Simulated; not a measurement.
# MnB₂: levels along high-symmetry lines

```
Mn B
1.0
     3.00500    0.00000    0.00000
    -1.50250    2.60241    0.00000
     0.00000    0.00000    3.03800
Mn B
1 2
Direct
  0.00000 0.00000 0.00000
  0.33333 0.66667 0.50000
  0.66667 0.33333 0.50000
```

Atom numbers follow the list: Mn1, B2, B3.

The cell comes from COD entry 1510756, which wasn't checked; take it as a given geometry.

Other magnetic orders may lie lower; this is the state that the run reached.

Theory: DFT, PBE, all-electron LAPW, scalar-relativistic.

The runs use a Γ-centred 14×14×12 k mesh, Fermi–Dirac smearing of 0.05 eV, basis error target 0.5 meV/atom, spin-polarised from start moments Mn1 4 μB, ending with a cell moment of 1.93 μB.

Points in fractions of the reciprocal vectors of this cell: Γ (0, 0, 0), M (0.5, 0, 0), K (0.333, 0.333, 0), A (0, 0, 0.5), L (0.5, 0, 0.5), H (0.333, 0.333, 0.5). The path joins them by straight lines in the order Γ–M–K–Γ–A–L–H–A–L; legs that retrace an earlier one aren't tabulated. Energies are in eV from the Fermi level.

(1) Metal or insulator at this level of theory?

(2) Tabulate bands 9 to 15 of the spin-down channel, counted from the lowest band of the run, along the path.

Results:

(1) No gap opens: metallic or semimetallic.

(2) 
```
k (1/Å)  point  band 9  band 10  band 11  band 12  band 13  band 14  band 15
   0.00      Γ   -3.36    -2.61    -2.35    -0.07    -0.07     2.62     2.62
   0.17          -3.38    -2.71    -2.33    -0.09     0.13     2.22     2.25
   0.34          -3.47    -2.92    -2.28    -0.14     0.65     1.56     1.67
   0.52          -3.61    -3.14    -2.26    -0.20     1.11     1.24     1.34
   0.69          -3.78    -3.31    -2.34    -0.27     1.00     1.00     2.09
   0.86          -3.95    -3.42    -2.50    -0.34     0.92     1.16     2.77
   1.03          -4.08    -3.48    -2.64    -0.38     0.90     1.38     3.27
   1.21      M   -4.12    -3.49    -2.69    -0.40     0.91     1.48     3.46
   1.31          -4.44    -3.47    -2.42    -0.48     0.88     1.46     3.57
   1.41          -5.09    -3.40    -1.90    -0.72     0.82     1.40     3.86
   1.51          -5.83    -3.27    -1.36    -1.04     0.73     1.29     4.26
   1.61          -6.59    -3.11    -1.40    -0.86     0.61     1.15     4.69
   1.71          -7.33    -2.90    -1.75    -0.40     0.49     0.97     5.08
   1.80          -7.98    -2.66    -2.09     0.01     0.38     0.77     5.35
   1.90      K   -8.30    -2.39    -2.39     0.28     0.28     0.62     5.43
   2.10          -7.64    -2.87    -1.79    -0.14     0.18     1.03     4.97
   2.30          -6.60    -3.16    -1.20    -0.75     0.22     1.28     3.99
   2.50          -5.47    -3.27    -1.35    -0.71     0.44     1.26     2.88
   2.70          -4.42    -3.19    -1.85    -0.37     0.83     1.22     1.81
   2.90          -3.70    -2.99    -2.18    -0.18     0.88     1.41     1.48
   3.10          -3.41    -2.74    -2.32    -0.10     0.20     2.13     2.14
   3.30      Γ   -3.36    -2.61    -2.35    -0.07    -0.07     2.62     2.62
   3.45          -3.30    -3.30    -1.59    -0.19    -0.19     2.52     2.52
   3.59          -3.13    -3.13    -0.88    -0.48    -0.48     2.24     2.24
   3.74          -2.85    -2.85    -0.84    -0.84    -0.29     1.79     1.79
   3.89          -2.46    -2.46    -1.18    -1.18     0.20     1.22     1.22
   4.04          -1.98    -1.98    -1.45    -1.45     0.58     0.58     0.58
   4.18          -1.62    -1.62    -1.43    -1.43    -0.09    -0.09     0.84
   4.33      A   -1.67    -1.67    -0.95    -0.95    -0.61    -0.61     0.93
   4.50          -2.40    -2.33    -0.77    -0.54    -0.38    -0.27     0.94
   4.68          -3.52    -3.18    -1.20    -0.35     0.28     0.61     1.00
   4.85          -4.72    -3.92    -1.78    -0.05     0.85     1.07     1.37
   5.02          -5.91    -4.53    -2.42     0.31     1.15     1.36     1.95
   5.19          -6.33    -4.97    -3.07     0.67     1.23     1.81     2.33
   5.37          -5.43    -5.24    -3.76     0.96     1.27     2.16     2.55
   5.54      L   -5.33    -4.65    -4.45     1.06     1.28     2.31     2.62
   5.64          -5.40    -4.64    -4.43     1.09     1.28     2.30     2.53
   5.74          -5.59    -4.62    -4.37     1.18     1.28     2.29     2.36
   5.84          -5.87    -4.58    -4.28     1.27     1.33     2.19     2.28
   5.94          -6.18    -4.52    -4.18     1.26     1.53     2.09     2.25
   6.04          -6.48    -4.43    -4.11     1.25     1.79     2.05     2.21
   6.14          -6.68    -4.33    -4.10     1.24     2.06     2.10     2.17
   6.24      H   -6.74    -4.19    -4.19     1.24     2.11     2.11     2.45
   6.44          -6.53    -4.74    -3.84     1.25     1.74     1.94     2.27
   6.63          -6.03    -5.65    -3.35     1.13     1.26     1.70     2.40
   6.83          -6.24    -5.34    -2.75     0.60     1.20     1.39     2.29
   7.03          -5.06    -4.49    -2.06     0.12     0.97     1.11     1.76
   7.23          -3.79    -3.53    -1.37    -0.27     0.43     0.90     1.02
   7.43          -2.54    -2.49    -0.82    -0.52    -0.28    -0.13     0.95
   7.63      A   -1.67    -1.67    -0.95    -0.95    -0.61    -0.61     0.93
```

The run behind this (3 atoms in its input) took 71 s (wall time) on one thread of Arm Neoverse V2, with a peak memory of 0.71 GiB. Command: `dft run input.yaml --threads 1 --pin off --max-ram 6144MiB --backend cpu --events-out ev --progress --plain --runs-dir out`. The host was shared, and the program was a development build.
